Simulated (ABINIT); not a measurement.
# Fe (P-1) in ABINIT: single point with PBEsol

Aim: the single point of Fe with PBEsol.

All numbers are computed with ABINIT 10.8.3 (patched build); they aren't measurements. Logs are shortened: lines on timing, memory, paths and dates and some standing lists are left out, and cuts for length are marked. The log counts tension as positive stress, the text compression.

## Step 1: The cell of the first run

The typed cell holds 2 atoms: a = 2.415 Å, b = 2.647 Å, c = 4.273 Å, α = 89.96°, β = 89.90°, γ = 63.01°.

This isn't the form of Fe at room conditions, which is bcc.

## Step 2: Single point, PBEsol, collinear spin, ferromagnetic start (atoms moved at random, drawn with an rms of 0.05 Å)

Contents of run.abi:

```
# Pseudopotentials
pp_dirpath "./"
pseudos "Fe.GGA_PBE-JTH.xml"

# Structure
acell 3*1.0
rprim
     4.5643943916     0.0000000000     0.0000000000
     2.2700449618     4.4572479039     0.0000000000
     0.0137150651    -0.0003041577     8.0749636724
ntypat 1
znucl 26
natom 2
typat 1 1
xred
     0.1312390000     0.2390020000     0.2547660000
     0.8613740000     0.8043190000     0.7490470000
chkprim 0
chksymtnons 0
tolsym 1.0e-6

# Plane-wave basis
ecut 26.0
pawecutdg 48.0
pawxcdev 0

# k points
kptopt 1
ngkpt 12 11 6
nshiftk 1
shiftk 0.0 0.0 0.0

# Exchange and correlation
ixc -116133

# Bands and occupations
nband 22
occopt 3
tsmear 0.05 eV

# Spin
nsppol 2
spinat
     0.0000000000     0.0000000000     3.0000000000
     0.0000000000     0.0000000000     3.0000000000

# SCF cycle
nstep 100
tolvrs 1.0e-9

# Output
iomode 3
prtwf 0
prtden 0
prteig 0
prtebands 0
enunit 2
```

Potentials or basis: JTH PAW PBE v2.0.

Started as:

```
> abinit run.abi > log 2>&1
```

run.abo:

```text
.Version 10.8.3 of ABINIT
 Symmetries : space group P-1 (#  2); Bravais aP (primitive triclinic)
================================================================================
 Values of the parameters that define the memory need of the present run
     intxc =       0    ionmov =       0      iscf =      17    lmnmax =      18
     lnmax =       6     mgfft =      40  mpssoang =       3    mqgrid =    3001
     natom =       2  nloc_mem =       2    nspden =       2   nspinor =       1
    nsppol =       2      nsym =       2    n1xccc =       1    ntypat =       1
    occopt =       3   xclevel =       2
       mpw =        1054          nfft =       23040          nkpt =         398
 PAW method is used; the additional fine FFT grid is defined by:
   mgfftf=        54    nfftf =     51840
================================================================================
================================================================================

--------------------------------------------------------------------------------
------------- Echo of variables that govern the present computation ------------
--------------------------------------------------------------------------------
 -outvars: echo values of preprocessed input variables --------
            acell      1.0000000000E+00  1.0000000000E+00  1.0000000000E+00 Bohr
              amu      5.58470000E+01
          chkprim           0
      chksymtnons           0
             ecut      2.60000000E+01 Hartree
           enunit           2
                       outvar_i_n : Printing only first  50 k-points.
              ixc     -116133
                       outvar_i_n : Printing only first  50 k-points.
         kptrlatt       12    0    0      0   11    0      0    0    6
          kptrlen      4.84498520E+01
            natom           2
            nband          22
            ngfft          24      24      40
          ngfftdg          30      32      54
             nkpt         398
           nspden           2
           nsppol           2
            nstep         100
             nsym           2
           ntypat           1
                       prtocc : prtvol=0, do not print more k-points.
                       1.000000  1.000000  1.000000  1.000000  1.000000  1.000000
                       1.000000  1.000000  1.000000  1.000000  1.000000  1.000000
                       1.000000  1.000000  1.000000  1.000000  0.000000  0.000000
                       0.000000  0.000000  0.000000  0.000000
                       1.000000  1.000000  1.000000  1.000000  1.000000  1.000000
                       1.000000  1.000000  1.000000  1.000000  1.000000  1.000000
                       1.000000  1.000000  1.000000  1.000000  0.000000  0.000000
                       0.000000  0.000000  0.000000  0.000000
                       1.000000  1.000000  1.000000  1.000000  1.000000  1.000000
                       1.000000  1.000000  1.000000  1.000000  1.000000  1.000000
                       1.000000  1.000000  1.000000  1.000000  0.000000  0.000000
                       0.000000  0.000000  0.000000  0.000000
                       1.000000  1.000000  1.000000  1.000000  1.000000  1.000000
                       1.000000  1.000000  1.000000  1.000000  1.000000  1.000000
                       1.000000  1.000000  1.000000  1.000000  0.000000  0.000000
                       0.000000  0.000000  0.000000  0.000000
                       1.000000  1.000000  1.000000  1.000000  1.000000  1.000000
[... 168 lines left out ...]
                       1.000000  1.000000  1.000000  1.000000  1.000000  1.000000
                       1.000000  1.000000  1.000000  1.000000  0.000000  0.000000
                       0.000000  0.000000  0.000000  0.000000
                       1.000000  1.000000  1.000000  1.000000  1.000000  1.000000
                       1.000000  1.000000  1.000000  1.000000  1.000000  1.000000
                       1.000000  1.000000  1.000000  1.000000  0.000000  0.000000
                       0.000000  0.000000  0.000000  0.000000
                       1.000000  1.000000  1.000000  1.000000  1.000000  1.000000
                       1.000000  1.000000  1.000000  1.000000  1.000000  1.000000
                       1.000000  1.000000  1.000000  1.000000  0.000000  0.000000
                       0.000000  0.000000  0.000000  0.000000
                       1.000000  1.000000  1.000000  1.000000  1.000000  1.000000
                       1.000000  1.000000  1.000000  1.000000  1.000000  1.000000
                       1.000000  1.000000  1.000000  1.000000  0.000000  0.000000
                       0.000000  0.000000  0.000000  0.000000
                       prtocc : prtvol=0, do not print more k-points.
           occopt           3
        pawecutdg      4.80000000E+01 Hartree
         pawxcdev           0
           prtden           0
        prtebands           0
           prteig           0
            prtwf           0
            rprim      4.5643943916E+00  0.0000000000E+00  0.0000000000E+00
                       2.2700449618E+00  4.4572479039E+00  0.0000000000E+00
                       1.3715065100E-02 -3.0415770000E-04  8.0749636724E+00
          spgroup           2
           spinat      0.0000000000E+00  0.0000000000E+00  3.0000000000E+00
                       0.0000000000E+00  0.0000000000E+00  3.0000000000E+00
           tolsym      1.00000000E-06
           tolvrs      1.00000000E-09
           tsmear      1.83746611E-03 Hartree
            typat      1  1
           useylm           1
                       outvars : Printing only first  50 k-points.
           xangst      6.0594281790E-01  5.6368680090E-01  1.0886372193E+00
                       3.0521693581E+00  1.8970057614E+00  3.2007428119E+00
            xcart      1.1450659738E+00  1.0652136745E+00  2.0572261950E+00
[... 102 lines left out ...]
xred      :
- [  1.3124E-01,   2.3900E-01,   2.5477E-01, Fe]
- [  8.6137E-01,   8.0432E-01,   7.4905E-01, Fe]
cartesian_forces: # hartree/bohr
- [ -1.12454840E-03,   1.11608681E-03,  -4.10934762E-03, ]
- [  1.12454840E-03,  -1.11608681E-03,   4.10934762E-03, ]
force_length_stats: {min:   4.40420217E-03, max:   4.40420217E-03, mean:   4.40420217E-03, }
...

 Integrated electronic and magnetization densities in atomic spheres:
 ------------------------------------------------------------------------------------------------------------
 Radius=ratsph(iatom), smearing ratsm=  0.0000. Diff(up-dn)=approximate z local magnetic moment.
    Atom    Radius    up_density   dn_density  Total(up+dn)  Diff(up-dn)
    1 Fe   2.11532     8.450421     5.910239     14.360660     2.540183
    2 Fe   2.11532     8.451136     5.910847     14.361983     2.540289
 ------------------------------------------------------------------------------------------------------------
  Sum:                16.901557    11.821085     28.722643     5.080472
 Total magnetization (from the atomic spheres):                5.080472
 Total magnetization (exact up - dn):                          5.033649

================================================================================

 ----iterations are completed or convergence reached----

 Mean square residual over all n,k,spin=   91.055E-09; max=  62.265E-05
 reduced coordinates (array xred) for    2 atoms
       0.131239000000      0.239002000000      0.254766000000
       0.861374000000      0.804319000000      0.749047000000
 rms dE/dt=  1.9445E-02; max dE/dt=  3.3199E-02; dE/dt below (all hartree)
    1       0.005132882419     -0.002421900181      0.033198595443
    2      -0.005132882419      0.002421900181     -0.033198595443

 cartesian coordinates (angstrom) at end:
    1      0.60594281790147     0.56368680089852     1.08863721930839
    2      3.05216935808480     1.89700576144713     3.20074281187949

 cartesian forces (hartree/bohr) at end:
    1     -0.00112454840196     0.00111608681455    -0.00410934761671
    2      0.00112454840196    -0.00111608681455     0.00410934761671
 frms,max,avg= 2.5427673E-03 4.1093476E-03   0.000E+00  0.000E+00  0.000E+00 h/b

 cartesian forces (eV/Angstrom) at end:
    1     -0.05782660384527     0.05739149152605    -0.21131115057325
    2      0.05782660384527    -0.05739149152605     0.21131115057325
 frms,max,avg= 1.3075435E-01 2.1131115E-01   0.000E+00  0.000E+00  0.000E+00 e/A
 length scales=  1.000000000000  1.000000000000  1.000000000000 bohr
              =  0.529177210544  0.529177210544  0.529177210544 angstroms
 Fermi (or HOMO) energy (hartree) =   0.30641   Average Vxc (hartree)=  -0.46032
 Magnetization (Bohr magneton)=  5.03365681E+00
 Total spin up =  1.85168284E+01   Total spin down =  1.34831716E+01
 Eigenvalues (hartree) for nkpt= 398  k points, SPIN UP:
 kpt#   1, nband= 22, wtk=  0.00126, kpt=  0.0000  0.0000  0.0000 (reduced coord)
  -2.92639   -2.92454   -1.68776   -1.67963   -1.67730   -1.67649   -1.67403   -1.67347
  -0.00388    0.12795    0.19954    0.20427    0.22743    0.23031    0.24172    0.24472
   0.26020    0.27299    0.28613    0.28919    0.51209    0.96924
      occupation numbers for kpt#   1
   1.00000    1.00000    1.00000    1.00000    1.00000    1.00000    1.00000    1.00000
   1.00000    1.00000    1.00000    1.00000    1.00000    1.00000    1.00000    1.00000
   1.00000    1.00000    0.99998    0.99991    0.00000    0.00000
 prteigrs : prtvol=0 or 1, do not print more k-points.

 Eigenvalues (hartree) for nkpt= 398  k points, SPIN DOWN:
 kpt#   1, nband= 22, wtk=  0.00126, kpt=  0.0000  0.0000  0.0000 (reduced coord)
  -2.81829   -2.81626   -1.58229   -1.57297   -1.57039   -1.56966   -1.56938   -1.56878
   0.00808    0.17767    0.27712    0.27919    0.29539    0.31653    0.32211    0.33825
   0.34195    0.36742    0.38243    0.39009    0.57294    0.98058
      occupation numbers for kpt#   1
   1.00000    1.00000    1.00000    1.00000    1.00000    1.00000    1.00000    1.00000
   1.00000    1.00000    1.00000    1.00000    0.99752    0.00404    0.00019    0.00000
   0.00000    0.00000    0.00000    0.00000    0.00000    0.00000
 prteigrs : prtvol=0 or 1, do not print more k-points.

 Fermi (or HOMO) energy (eV) =   8.33778   Average Vxc (eV)= -12.52602
 Eigenvalues (   eV  ) for nkpt= 398  k points, SPIN UP:
 kpt#   1, nband= 22, wtk=  0.00126, kpt=  0.0000  0.0000  0.0000 (reduced coord)
 -79.63122  -79.58070  -45.92624  -45.70507  -45.64166  -45.61966  -45.55264  -45.53742
  -0.10560    3.48179    5.42967    5.55835    6.18870    6.26713    6.57740    6.65911
   7.08030    7.42832    7.78593    7.86935   13.93480   26.37437
 prteigrs : prtvol=0 or 1, do not print more k-points.

 Eigenvalues (   eV  ) for nkpt= 398  k points, SPIN DOWN:
 kpt#   1, nband= 22, wtk=  0.00126, kpt=  0.0000  0.0000  0.0000 (reduced coord)
 -76.68965  -76.63429  -43.05622  -42.80265  -42.73252  -42.71262  -42.70513  -42.68874
   0.21996    4.83458    7.54076    7.59719    8.03803    8.61321    8.76513    9.20425
   9.30494    9.99804   10.40634   10.61479   15.59040   26.68282
 prteigrs : prtvol=0 or 1, do not print more k-points.

--- !EnergyTerms
iteration_state     : {dtset: 1, }
comment             : Components of total free energy in Hartree
kinetic             :  2.43703582748064E+01
hartree             :  4.93993698373292E+01
xc                  : -6.76008368330510E+00
Ewald energy        : -1.69931410848834E+02
psp_core            :  1.21079499936638E+01
local_psp           : -1.35322920463383E+02
PAW spherical_terms : -2.25643744310302E+01
internal            : -2.48701111320753E+02
'-kT*entropy'       : -6.49210285205542E-04
total_energy        : -2.48701760531039E+02
total_energy_eV     : -6.76751966586556E+03
...

--- !EnergyTermsDC
iteration_state     : {dtset: 1, }
comment             : '"Double-counting" decomposition of free energy'
band_energy         : -2.74615656971577E+01
Ewald energy        : -1.69931410848834E+02
psp_core            :  1.21079499936638E+01
xc_dc               : -4.73219220566580E+01
PAW spherical_terms : -1.60941597022771E+01
internal            : -2.48701108311263E+02
'-kT*entropy'       : -6.49210285205542E-04
total_energy_dc     : -2.48701757521548E+02
total_energy_dc_eV  : -6.76751958397317E+03
...

--- !EnergyTermsWithPAWCore
iteration_state     : {dtset: 1, }
comment             : 'Components of total free energy, including PAW core contributions'
Total energy        : -2.54322827933884E+03
Total energy DC     : -2.54322827632935E+03
Total energy (eV)   : -6.92047670207908E+04
Total energy DC (eV): -6.92047669388985E+04
...

 Cartesian components of stress tensor (hartree/bohr^3)
  sigma(1 1)=  4.05816026E-04  sigma(3 2)=  5.78452128E-06
  sigma(2 2)=  4.22885645E-04  sigma(3 1)= -3.37859866E-06
  sigma(3 3)=  3.87947696E-04  sigma(2 1)= -2.47860299E-05

-Cartesian components of stress tensor (GPa)         [Pressure= -1.1932E+01 GPa]
- sigma(1 1)=  1.19395197E+01  sigma(3 2)=  1.70186492E-01
- sigma(2 2)=  1.24417252E+01  sigma(3 1)= -9.94018045E-02
- sigma(3 3)=  1.14138153E+01  sigma(2 1)= -7.29230176E-01

== END DATASET(S) ==============================================================
================================================================================

 -outvars: echo values of variables after computation  --------
            acell      1.0000000000E+00  1.0000000000E+00  1.0000000000E+00 Bohr
           etotal     -2.4870175752E+02
            fcart     -1.1245484020E-03  1.1160868145E-03 -4.1093476167E-03
                       1.1245484020E-03 -1.1160868145E-03  4.1093476167E-03
            rprim      4.5643943916E+00  0.0000000000E+00  0.0000000000E+00
                       2.2700449618E+00  4.4572479039E+00  0.0000000000E+00
                       1.3715065100E-02 -3.0415770000E-04  8.0749636724E+00
           strten      4.0581602620E-04  4.2288564541E-04  3.8794769572E-04
                       5.7845212788E-06 -3.3785986630E-06 -2.4786029877E-05
           xangst      6.0594281790E-01  5.6368680090E-01  1.0886372193E+00
                       3.0521693581E+00  1.8970057614E+00  3.2007428119E+00
             xred      1.3123900000E-01  2.3900200000E-01  2.5476600000E-01
                       8.6137400000E-01  8.0431900000E-01  7.4904700000E-01
 Calculation completed.
```

Run time: 11 min. Hardware: 1 thread of Arm Neoverse V2, shared host; peak memory 0.5 GiB.

What came out:

* Free energy: -6767.5196 eV
* Pressure: -11.9 GPa
* Largest force: 0.226 eV/Å
* Band gap on the k mesh: none (metal or under the smearing width)
* Net moment: 5.03 μB per cell
* Site moments: Fe +2.54 μB
* Valence electrons inside the program's atomic spheres: Fe 14.36 (radii [1.1194] Å)

Forces on the atoms (eV/Å):
```
Fe  -0.058  0.057 -0.211
Fe   0.058 -0.057  0.211
```

Stress tensor (GPa, compression positive):
```
-11.94   0.73   0.10
  0.73 -12.44  -0.17
  0.10  -0.17 -11.41
```

Levels at points of the mesh, in eV from the Fermi level:
Spin up:
```
           k point  band 16  band 17  band 18  band 19  band 20  band 21
(0.00, 0.00, 0.00)    -1.68    -1.26    -0.91    -0.55    -0.47     5.60
(0.50, 0.00, 0.00)    -0.59    -0.37    -0.34     1.37     4.14     8.64
(0.00, 0.00, 0.50)    -1.95    -1.26    -1.17    -0.84    -0.82    13.01
(0.50, 0.00, 0.50)    -1.02    -0.23    -0.22     2.14     2.25     7.06
```
Spin down:
```tsv
k point	band 12	band 13	band 14	band 15	band 16	band 17
(0.00, 0.00, 0.00)	-0.74	-0.30	0.28	0.43	0.87	0.97
(0.50, 0.00, 0.00)	-0.80	-0.22	0.32	0.41	2.18	2.23
(0.00, 0.00, 0.50)	-0.91	-0.53	-0.45	0.68	0.68	1.34
(0.50, 0.00, 0.50)	-1.48	0.58	0.66	1.12	1.16	2.30
```

Caveat: the PAW data sets were made with another functional, which shifts forces and pressure a little.
